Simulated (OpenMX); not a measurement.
Runs of OpenMX 3.8.5 on SiO2. It takes space group I-42d (No. 122, tetragonal). Conventional cell: a = 4.756 Å, b = 4.756 Å, c = 7.311 Å, α = 90.00°, β = 90.00°, γ = 90.00°. Si (site symmetry -4) has 4 O at 1.57 Å as nearest neighbours. O (site symmetry 2) has 2 Si at 1.57 Å as nearest neighbours. The cell comes from a database or a generator and needn't be the stable form of this composition.

| task | level | potentials or basis | cell | k mesh | max SCF cycles | grid points, held for all volumes | gap on the mesh (eV) | pressure (GPa) | largest force (eV/Å) |
| --- | --- | --- | --- | --- | --- | --- | --- | --- | --- |
| band structure | PBE | OpenMX 2013 PBE set, Si7.0-s2p2d1, O6.0-s2p2d1, grid cutoff 400 Ry | I-42d, 13.78 Å³/atom | 7 × 7 × 7 | 100 | - | (d) | (a) | 1.83 |
| band structure | PBE | OpenMX 2013 PBE set, Si7.0-s2p2d1, O6.0-s2p2d1, grid cutoff 400 Ry | I-42d, 14.36 Å³/atom | 7 × 7 × 7 | 100 | - | 6.68 | 16.1 | 1.23 |
| band structure | PBE | OpenMX 2013 PBE set, Si7.0-s2p2d1, O6.0-s2p2d1, grid cutoff 400 Ry | I-42d, 16.18 Å³/atom | 7 × 7 × 7 | 100 | - | 5.78 | -4.1 | 0.18 |
| band structure | PBE | OpenMX 2013 PBE set, Si7.0-s2p2d1, O6.0-s2p2d1, grid cutoff 400 Ry | I-42d, 15.56 Å³/atom | 7 × 7 × 7 | 100 | - | (b) | 1.6 | 0.25 |
| band structure | PBE | OpenMX 2013 PBE set, Si7.0-s2p2d1, O6.0-s2p2d1, grid cutoff 400 Ry | I-42d, 14.96 Å³/atom | 7 × 7 × 7 | 100 | - | (c) | 8.2 | 0.71 |
| band structure | LDA | OpenMX 2013 LDA set, Si7.0-s2p2d1, O6.0-s2p2d1, grid cutoff 400 Ry | I-42d, 14.96 Å³/atom | 9 × 9 × 9 | 100 | - | 6.26 | 2.0 | 0.31 |

Alike in all rows: no spin polarisation; smearing fermi-dirac 0.05 eV.

Q: Fill in the values left out.

A: (a) 25.4; (b) 6.12; (c) 6.42; (d) 6.91.

Caveats: the basis of atomic orbitals isn't converged, which shifts pressures, moduli and gaps; forces of over 1 eV/Å show positions far from the minimum, so gaps and moduli don't describe the material at rest (some runs).

Wall time of the runs with 6 atoms in the input: PBE band structure (5 runs), 1.7 to 2 min each on one thread of Arm Neoverse V2; LDA band structure, 2.9 min on one thread of Arm Neoverse V1. Launch command: `openmx SiO2.dat -nt 1 > SiO2.std`. This isn't a like-for-like benchmark. The hosts were shared with other jobs.
